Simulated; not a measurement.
# Na2Te: a single-point run

Aim: a sound single-point run of Na2Te. The structure is shown as the input types it.

The COD entry's cell or inner coordinates are ideal or old and differ from later refinements, so a difference from it is no clean test against experiment.

Computed with an electronic-structure code (density functional or hybrid calculation with the settings of its input, plane waves (as first typed), unless a step's input says otherwise).

3 further runs of the same task are left out: 3 that didn't finish.

## (1) The structure to begin with

The structure is cubic, space group Fm-3m (No. 225). The conventional cell has a = 7.278 Å, b = 7.278 Å, c = 7.278 Å, α = 90.00°, β = 90.00°, γ = 90.00°. Na (site symmetry -43m) is surrounded by 4 Te at 3.15 Å. Te (site symmetry m-3m) has 8 Na at 3.15 Å as nearest neighbours.

As a file:

```
Na Te
1.0
     0.00000    3.63908    3.63908
     3.63908    0.00000    3.63908
     3.63908    3.63908    0.00000
Na Te
2 1
Cartesian
  1.8195 1.8195 1.8195
  5.4586 5.4586 5.4586
  0.0000 0.0000 0.0000
```

## (2) The run

File input.yaml:

```yaml
crystal:
  lattice:
    - [0.0, 3.6390757113, 3.6390757113]
    - [3.6390757113, 0.0, 3.6390757113]
    - [3.6390757113, 3.6390757113, 0.0]
  atoms:
    - { symbol: Na, position: [0.25, 0.25, 0.25] }
    - { symbol: Na, position: [0.75, 0.75, 0.75] }
    - { symbol: Te, position: [0.0, 0.0, 0.0] }
kpoints:
  mp_grid: { grid: [4, 4, 4] }
hamiltonian:
  xc: pbe
scf:
  occupations: { method: cold, width: 1.5 }
  n_extra_bands: 4
output:
  forces: true
  stress: true
  eigenvalues: true
```

Started as:

```
dft run input.yaml --threads 4 --pin off --max-ram 3686MiB --backend cpu --events-out ev --progress --plain --runs-dir out
```

What happens when this is run?

This run ends as converged, with warnings (rising crossing taken). Its log warns: «the Fermi level jumped to and fro: from 5.356632 eV (stationary_minimum) to 3.724573 eV (rising_crossing) at iteration 3 ...»

The suspect setting: scf.occupations.method is cold; scf.occupations.width is 1.5. A smearing this wide moves electrons out of filled levels into empty ones.

The test: delete scf.occupations.width (the default then holds) and set scf.occupations.method to fixed.

Timing: of two timed runs behind this (inputs of 3 atoms), the shorter needed 0.38 s of wall time and the longer 0.51 s, on 4 threads (processor not recorded). Of these: PBE single point, 0.38 s. The program was a development build.
